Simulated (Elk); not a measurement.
# Polar Kerr spectrum of FeNi (P4/mmm)

```
Fe Ni
1.0
     2.53300    0.00000    0.00000
     0.00000    2.53300    0.00000
     0.00000    0.00000    3.58200
Fe Ni
1 1
Direct
  0.00000 0.00000 0.00000
  0.50000 0.50000 0.50000
```

The source of the geometry is a structure as deposited in COD; atoms and cell stay fixed.

Functional, mesh and filling: LDA, 13×13×9 k mesh, Fermi–Dirac smearing of 0.08 eV. Elk is version 11.2.3 with local patches, all-electron APW+lo. Site moments are integrated in spheres about the atoms. Seed fields start moments on Fe1↑, Ni2↑.

Spin–orbit coupling is on, with moments along z. The ground state is converged again, to looser thresholds, on a 20×20×14 mesh, where the moments are read and the optical conductivity of independent particles is summed with a Lorentzian width of 0.2 eV and a Drude term of the same width. θ + iε = −σxy/(σxx √(1 + 4πiσxx/ω)) for light along z, polarised along x, and the spin magnetisation along +z, which has the majority spins' angular momentum along −z.

```csv
ħω (eV),rotation θ (°),ellipticity ε (°),Re σxx (10¹⁵ s⁻¹),ω Im σxy (10³⁰ s⁻²)
0.40,+0.021,+0.069,6.51,+0.016
0.60,-0.010,+0.160,5.18,+0.044
0.80,-0.105,+0.182,5.46,+0.078
1.00,-0.162,+0.178,6.02,+0.118
1.20,-0.245,+0.125,6.44,+0.268
1.40,-0.239,+0.057,6.71,+0.353
1.60,-0.213,+0.025,6.68,+0.372
1.80,-0.192,+0.027,6.29,+0.352
2.00,-0.185,+0.045,5.81,+0.326
2.20,-0.219,+0.059,5.53,+0.376
2.39,-0.246,+0.026,5.42,+0.424
2.59,-0.239,+0.006,5.57,+0.447
2.79,-0.232,+0.006,5.45,+0.454
2.99,-0.258,-0.003,5.37,+0.521
3.19,-0.249,-0.023,5.12,+0.505
3.39,-0.253,-0.022,4.86,+0.500
3.59,-0.272,-0.026,4.63,+0.529
3.79,-0.288,-0.048,4.22,+0.514
3.99,-0.309,-0.075,3.75,+0.472
4.19,-0.300,-0.111,3.32,+0.373
4.39,-0.300,-0.135,3.03,+0.322
4.59,-0.297,-0.148,3.07,+0.328
4.79,-0.318,-0.190,3.29,+0.393
4.99,-0.313,-0.242,3.67,+0.467
5.19,-0.300,-0.311,3.52,+0.403
5.39,-0.254,-0.407,3.25,+0.282
5.59,-0.103,-0.473,3.33,+0.133
5.79,+0.044,-0.417,3.59,-0.043
5.99,+0.120,-0.298,3.70,-0.213
6.19,+0.104,-0.203,3.53,-0.221
6.39,+0.079,-0.166,3.21,-0.177
6.59,+0.073,-0.152,2.98,-0.150
6.78,+0.083,-0.121,2.97,-0.143
6.98,+0.076,-0.092,2.92,-0.126
```

Problem. What spin and orbital moments go with this spectrum?

Solution. Site moments (μB): Fe1 2.60, Ni2 0.67. Cell moment 3.22 μB. Orbital moments in the spheres (μB, signed like the spin moments): Fe1 +0.054, Ni2 +0.037.

Elk makes no search for lower states. An unnamed-code run of the same cell ends with similar spin moments, but no second code checked the orbital moments or the optical spectrum, which moves with the basis, the empty states and the mesh. The magnetic state is the one that this cell and start allow. It needn't be the compound's measured order, which may need a larger cell or be absent.

Run time: the Elk run behind this (2 atoms in its input) took 10 min (wall time) on 2 threads of Arm Neoverse V1. Launch command: `OMP_NUM_THREADS=2 elk`. The host was shared with other jobs, which can slow a run.
